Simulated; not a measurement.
# Varying the input for Y2SeO2

All trials start from this input:

```yaml
crystal:
  lattice:
    - [3.8305997864, 0.0, 0.0]
    - [-1.9152998932, 3.3173967267, 0.0]
    - [0.0, 0.0, 6.7994962]
  atoms:
    - { symbol: "Y", position: [0.33333333, 0.66666667, 0.29100557] }
    - { symbol: "Y", position: [0.66666667, 0.33333333, 0.70899443] }
    - { symbol: Se, position: [0.0, 0.0, 0.0] }
    - { symbol: O, position: [0.33333333, 0.66666667, 0.62565032] }
    - { symbol: O, position: [0.66666667, 0.33333333, 0.37434968] }
basis:
  ecutwfc: 420
kpoints:
  mp_grid: { grid: [6, 6, 2] }
hamiltonian:
  xc: pbe
scf:
  occupations: { method: gaussian, width: 0.1 }
output:
  forces: true
  stress: true
  eigenvalues: true
```

Command:

```bash
dft run input.yaml --threads 1 --pin off --max-ram 1331MiB --backend cpu --events-out ev --progress --plain --runs-dir out
```

The run converges in 7 SCF iterations on 14 irreducible k-points: pressure 1.54 GPa, largest force 0.041 eV/Å, gap on the sampled k-points 2.17 eV.

These settings were drawn at random to show what each does; none of the numbers is a converged property of the crystal. Each trial's input is given as a difference from the reference's; energies are extrapolated to zero smearing where there is one, and pressure is positive in compression. Charged cells sit in a uniform background, and their pressures hang on that convention.

Problem. Trial 1 (volume scaled):

```diff
 crystal:
   lattice:
-    - [3.8305997864, 0.0, 0.0]
-    - [-1.9152998932, 3.3173967267, 0.0]
-    - [0.0, 0.0, 6.7994962]
+    - [3.7120507992, 0.0, 0.0]
+    - [-1.8560253996, 3.2147302922, 0.0]
+    - [0.0, 0.0, 6.5890661283]
 kpoints:
-  mp_grid: { grid: [6, 6, 2] }
+  mp_grid: { kspacing: 0.99 }
 hamiltonian:
+  dispersion: d3bj
```

What happens?

Solution. The run converges in 8 SCF iterations on 2 irreducible k-points: pressure 14.22 GPa, largest force 0.671 eV/Å, gap on the sampled k-points 2.54 eV.

Problem. Trial 2 (volume scaled):

```diff
 crystal:
   lattice:
-    - [3.8305997864, 0.0, 0.0]
-    - [-1.9152998932, 3.3173967267, 0.0]
-    - [0.0, 0.0, 6.7994962]
+    - [3.5941273602, 0.0, 0.0]
+    - [-1.7970636801, 3.1126055984, 0.0]
+    - [0.0, 0.0, 6.3797464342]
   atoms:
-    - { symbol: "Y", position: [0.33333333, 0.66666667, 0.29100557] }
-    - { symbol: "Y", position: [0.66666667, 0.33333333, 0.70899443] }
+    - { symbol: "Y", position: [0.3333333333, 0.6666666667, 0.29100557], spin: -2.0 }
+    - { symbol: "Y", position: [0.6666666667, 0.3333333333, 0.70899443], spin: 2.0 }
 basis:
-  ecutwfc: 420
+  ecutwfc: "9 Ha"
+  ecutrho_ratio: 10
+  xc_grid: 3
 kpoints:
-  mp_grid: { grid: [6, 6, 2] }
+  mp_grid: { kspacing: 0.77 }
 scf:
-  occupations: { method: gaussian, width: 0.1 }
+  occupations: { method: tetrahedron }
+  lower_state_search: "off"
+  n_extra_bands: 3
 output:
+  populations: true
+magnetization:
+  spin_polarized: true
```

What does the program give?

Solution. The run converges in 15 SCF iterations on 6 irreducible k-points: energy 1.26 eV per atom above the reference, pressure 34.39 GPa (unreliable at so low a cutoff), largest force 1.240 eV/Å (unreliable too), gap on the sampled k-points 1.96 eV, cell moment 0.00 μB. It warns that the printed bands weren't solved further after the SCF; that the cutoff lies under the recommended one, 420 eV for these potentials; that the starting moments were lost; that the state wasn't tested for a lower one; that forces and stress under tetrahedra may miss the energy's slope.

Problem. Trial 3:

```diff
+total_charge: -0.1
```

What does the program give?

Solution. The run converges in 8 SCF iterations on 14 irreducible k-points: pressure 0.76 GPa (with the neutralising background of the charged cell), largest force 0.145 eV/Å, no gap.

Problem. Trial 4:

```diff
 kpoints:
-  mp_grid: { grid: [6, 6, 2] }
+  mp_grid: { grid: [3, 3, 1] }
 hamiltonian:
-  xc: pbe
+  xc: lda
 scf:
-  occupations: { method: gaussian, width: 0.1 }
+  occupations: { method: tetrahedron_uncorrected }
```

How does this run end?

Solution. The run converges in 7 SCF iterations on 3 irreducible k-points: pressure -6.77 GPa, largest force 0.330 eV/Å, gap on the sampled k-points 2.12 eV. It warns that the printed bands weren't solved further after the SCF.

Problem. Trial 5 (atoms moved):

```diff
 crystal:
   atoms:
-    - { symbol: "Y", position: [0.33333333, 0.66666667, 0.29100557] }
-    - { symbol: "Y", position: [0.66666667, 0.33333333, 0.70899443] }
-    - { symbol: Se, position: [0.0, 0.0, 0.0] }
-    - { symbol: O, position: [0.33333333, 0.66666667, 0.62565032] }
-    - { symbol: O, position: [0.66666667, 0.33333333, 0.37434968] }
+    - { symbol: "Y", position: [0.3283113107, 0.6473985331, 0.2905951634] }
+    - { symbol: "Y", position: [0.6574128972, 0.331078618, 0.7036516933] }
+    - { symbol: Se, position: [0.0062039257, -0.0192983539, 0.0009637121] }
+    - { symbol: O, position: [0.3191404019, 0.6613249627, 0.6223125876] }
+    - { symbol: O, position: [0.6738745864, 0.3310245779, 0.376132759] }
-basis:
-  ecutwfc: 420
+basis: {}
 kpoints:
-  mp_grid: { grid: [6, 6, 2] }
+  mp_grid: { kspacing: 0.54 }
 hamiltonian:
+  dispersion: none
```

What does the program give?

Solution. The run converges in 7 SCF iterations on 20 irreducible k-points: pressure 2.28 GPa, largest force 0.502 eV/Å, gap on the sampled k-points 2.29 eV.

Problem. Trial 6:

```diff
-basis:
-  ecutwfc: 420
+basis: {}
 hamiltonian:
-  xc: pbe
+  xc: lda
 scf:
-  occupations: { method: gaussian, width: 0.1 }
+  occupations: { method: fermi_dirac, width: 0.014 }
```

What does the program give?

Solution. The run converges in 7 SCF iterations on 14 irreducible k-points: pressure -6.11 GPa, largest force 0.237 eV/Å, gap on the sampled k-points 1.98 eV.

Problem. Trial 7:

```diff
 kpoints:
-  mp_grid: { grid: [6, 6, 2] }
+  mp_grid: { kspacing: 0.58 }
 hamiltonian:
+  hubbard: { sites: [{ species: "Y", l: d, u_eff: 2.4 }] }
 scf:
+  max_iter: 300
 output:
-  stress: true
+  stress: false
```

What happens?

Solution. The run converges in 9 SCF iterations on 8 irreducible k-points: largest force 0.146 eV/Å, gap on the sampled k-points 2.48 eV. Under a U the state reached may not be the lowest.

Problem. Trial 8:

```diff
 kpoints:
-  mp_grid: { grid: [6, 6, 2] }
+  mp_grid: { grid: [5, 2, 1] }
 hamiltonian:
-  xc: pbe
+  xc: lda
+  hubbard:
+    sites: [{ species: "Y", l: d, u: 3.5, j: 0.93 }]
+    projectors: atomic
+  dispersion: d3bjatm
 scf:
-  occupations: { method: gaussian, width: 0.1 }
+  occupations: { method: fixed }
+  mixing: { beta: 0.093 }
+  initial_density: { chi_scale: 0, normalization: atom }
+  max_iter: 71
```

What does the program give?

Solution. The run converges in 10 SCF iterations on 6 irreducible k-points: pressure -5.36 GPa, largest force 0.170 eV/Å, gap on the sampled k-points 2.29 eV. It warns that the dispersion damping is borrowed from another functional; that the mesh lowers the symmetry.

Problem. Trial 9 (volume scaled far):

```diff
 crystal:
   lattice:
-    - [3.8305997864, 0.0, 0.0]
-    - [-1.9152998932, 3.3173967267, 0.0]
-    - [0.0, 0.0, 6.7994962]
+    - [2.8224100543, 0.0, 0.0]
+    - [-1.4112050272, 2.4442788069, 0.0]
+    - [0.0, 0.0, 5.0099116351]
+total_charge: 12
 basis:
-  ecutwfc: 420
+  ecutwfc: "8 Ha"
 scf:
+  max_iter: 98
```

What happens?

Solution. The run converges in 11 SCF iterations on 14 irreducible k-points: pressure 1365 GPa (with the neutralising background of the charged cell) (unreliable at so low a cutoff), largest force 13.885 eV/Å (unreliable too), no gap. It warns that the cutoff lies under the recommended one, 420 eV for these potentials.

Problem. Trial 10:

```diff
 basis:
-  ecutwfc: 420
+  ecutwfc: "31 Ry"
 scf:
-  occupations: { method: gaussian, width: 0.1 }
+  occupations: { method: fixed }
+  lower_state_search: "off"
```

What does the program give?

Solution. The run converges in 7 SCF iterations on 14 irreducible k-points: energy 0.16 meV per atom below the reference, pressure 1.54 GPa, largest force 0.041 eV/Å, gap on the sampled k-points 2.17 eV.

Problem. Trial 11:

```diff
 basis:
+  precision: f64
 kpoints:
-  mp_grid: { grid: [6, 6, 2] }
+  mp_grid: { kspacing: 0.94 }
 scf:
-  occupations: { method: gaussian, width: 0.1 }
+  occupations: { method: tetrahedron }
+  mixing: { algorithm: anderson, ndim: 3 }
+  max_iter: 75
+relax:
+  adjacent_minimum: "off"
+  f_tol: 0.009
+  max_steps: 5
+  cell: { fix: [shape] }
```

What happens?

Solution. The relaxation ends after 5 steps and 54 SCF iterations, 0.54 meV per atom in free energy under its start, at 17.41 Å³/atom: energy 30.1 meV per atom below the reference, pressure 0.03 GPa, largest force 0.008 eV/Å, gap on the sampled k-points 2.26 eV. It warns that the printed bands weren't solved further after the SCF; that forces under tetrahedra are unreliable; that forces and stress under tetrahedra may miss the energy's slope.

Problem. Trial 12:

```diff
 basis:
+  ecutrho_ratio: 6
 kpoints:
-  mp_grid: { grid: [6, 6, 2] }
+  mp_grid: { kspacing: 1.3 }
 scf:
+  algorithm: density_mixing
+  max_iter: 66
```

What happens?

Solution. The run converges in 7 SCF iterations on 2 irreducible k-points: energy 106 meV per atom above the reference, pressure 2.99 GPa, largest force 0.202 eV/Å, gap on the sampled k-points 2.51 eV.

Wall times with 5 atoms in the input: PBE+D3(BJ) single point, 2 s; LDA single point (2 runs), 2 to 5.1 s each; LDA+D3(BJ)+ATM+U single point, 4.1 s; PBE single point (7 runs), 2.1 to 7.8 s each; PBE+U single point, 6.9 s; PBE cell relaxation, 12 s. They ran on one thread (processor not recorded). Each time covers all that its run computed. The program was a development build.
